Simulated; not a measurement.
## Calculated Sr-87 NMR of the central transition for SrY2S4

Cell: a computed structure from the Materials Project (it need not be an observed phase).

```cif
data_SrY2S4
_symmetry_space_group_name_H-M 'I-42d'
_symmetry_Int_Tables_number 122
_cell_length_a 8.5481
_cell_length_b 8.5481
_cell_length_c 8.5261
_cell_angle_alpha 90.000
_cell_angle_beta 90.000
_cell_angle_gamma 90.000
loop_
_atom_site_label
_atom_site_type_symbol
_atom_site_symmetry_multiplicity
_atom_site_Wyckoff_symbol
_atom_site_fract_x
_atom_site_fract_y
_atom_site_fract_z
Sr Sr 4 b 0.5000 0.0000 0.2500
Y Y 8 d 0.1202 0.2500 0.1250
S S 16 e 0.0725 0.1735 0.8156
```

One atom of each set is listed; the run and its k-mesh use a cell of 14 atoms with edges of 7.40, 7.40, 7.40 Å.

Computed with an electronic-structure code: DFT, PBE, plane waves and PAW, scalar-relativistic, 420 eV cutoff, Γ-centred 5×5×5 k-points, Fermi–Dirac smearing 0.02 eV.

Sr-87 has I = 9/2 and Q = 305.0 mb (Pyykkö 2018); at 28.2 T its Larmor frequency is ν₀ = 52.2 MHz. Only the quadrupole interaction is simulated: positions count from each site's isotropic chemical shift, and J coupling is left out, as are shift anisotropy and dipolar coupling, which fast spinning averages.

Task: What does the Sr-87 spectrum (fast magic-angle spinning) show for each site?

Result: 

| site | first shell | C_Q (MHz) | η | P_Q (MHz) | δ_QIS (ppm) | breadth (kHz) |
| --- | --- | --- | --- | --- | --- | --- |
| Sr | 8 S at 2.91–3.13 Å | 24.0 | 0.00 | 24.0 | -293 | 32.8 |

δ_QIS = −(ν_Q²/30ν₀²)[I(I+1) − 3/4](1 + η²/3) × 10⁶ ppm with ν_Q = 3|C_Q|/[2I(2I−1)]; it falls as 1/B₀² in ppm, and the breadth as 1/B₀ in kHz.

The broadest static pattern spans 80 kHz. The table holds for spinning faster than that; slower spinning leaves sidebands.

An axis of threefold or higher order runs through Sr, so V_zz lies along it and η is zero.

Without spin–orbit coupling (the program notes it for Sr) the gradients can shift by some per cent, and by up to a factor of two, as the program warns.

Run time: the run behind this (14 atoms in its input) took 52 s of wall time on one thread of Intel Xeon Platinum 8259CL (Skylake/Cascade Lake). The command was `dft run input.yaml --threads 1 --pin off --max-ram 2560MiB --backend cpu --events-out ev --progress --plain --runs-dir out`. The host was shared, and the program was a development build.
